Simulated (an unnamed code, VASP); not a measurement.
## K: VASP beside the unnamed code

```
K
1.0
     4.39740    0.03359   -0.00864
     0.03213    4.41864    0.01382
    -2.16978   -2.17840    8.00953
K
2
Direct
  0.40546 0.63365 0.75540
  0.59854 0.35869 0.23212
```

Change from the starting cell: kmesh displaced: [6, 6, 4] Gamma-centred.

Alike in both runs: task single point; functional PBEsol; k mesh 6 × 6 × 4; occupations gaussian, width 0.1 eV; no spin polarisation.

|  | VASP | unnamed code |
| --- | --- | --- |
| version | VASP 6.6.1 | unnamed code |
| potentials or method | VASP PAW PBE potentials, release 64 (K_sv) | scalar-relativistic, plane waves, PAW |
| plane-wave cutoff (eV) | 520 | 420 |
| valence electrons in the cell | 18 | 18 |

The unnamed code gave:

| Property | Result |
| --- | --- |
| gap on the k mesh at the Fermi level (eV) | none |
| pressure (GPa) | -0.1 |
| largest component of the traceless stress (GPa) | 0.08 |
| rms of the force components (eV/Å) | 0.045 |

**Question.** Estimate VASP's values.

**Answer.** gap on the k mesh at the Fermi level (eV): none; pressure (GPa): -0.1; largest component of the traceless stress (GPa): 0.08; rms of the force components (eV/Å): 0.044.

Atom by atom the forces differ by 0.001 eV/Å (rms over components). A gap of «none» marks a metal or a gap that the smearing closes. With one functional, cell and mesh, what is left measures potentials, basis and numerics.

Caveats: the PAW data sets were made with another functional, which shifts forces and pressure a little (VASP).
